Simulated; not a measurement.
NbRu:

```
CELL_PARAMETERS angstrom
3.00000 0.00000 0.00000
0.00000 3.00000 0.00000
0.00000 0.00000 3.38000
ATOMIC_POSITIONS crystal
Ru 0.50000 0.50000 0.50000
Nb 0.00000 0.00000 0.00000
```

```yaml
Program: an electronic-structure code
Task: relaxation of cell and atoms
Functional: RPBE
Potentials_or_basis: built-in PAW
Cutoff: "420 eV (not typed: the program's choice for these potentials)"
k_mesh: 9 × 9 × 8
Occupations: fermi-dirac, width 0.05 eV
Spin: no spin polarisation
```

At the start: volume 15.21 Å³/atom.

How do energy, volume and symmetry change on relaxing?

It ends after 7 steps and the volume is 16.23 Å³/atom (+6.7 %); space group P4/mmm (No. 123, to 0.05 Å).

Step by step:
```csv
step,energy change (eV),largest force (eV/Å),volume (Å³)
1,0.0000,0.0000,30.42
2,-0.0124,0.0000,34.63
3,-0.1015,0.0000,32.68
4,-0.1026,0.0000,32.44
5,-0.1027,0.0000,32.46
6,-0.1027,0.0000,32.47
7,-0.1034,0.0000,32.47
```

Final structure:
```
Ru Nb
1.0
     3.08338    0.00000    0.00000
     0.00000    3.08338    0.00000
     0.00000    0.00000    3.41489
Ru Nb
1 1
Direct
  0.50000 0.50000 0.50000
  0.00000 0.00000 0.00000
```

Caveat: the plane-wave basis is chosen anew once the cell has moved, so the energies of steps on either side of that aren't comparable; the PAW data sets come from PBE, with cores solved anew for the run's functional, which leaves a small shift of forces and pressure.

The RPBE cell relaxation behind this (2 atoms in its input) took 23 s of wall time on 2 threads of Intel Xeon at 2.5 GHz (Skylake/Cascade Lake), with a peak memory of 0.39 GiB. The command was `dft run input.yaml --threads 2 --pin off --max-ram 5632MiB --backend cpu --events-out ev --progress --plain --runs-dir out`. The host was shared, so the time is rough. The program was a development build.
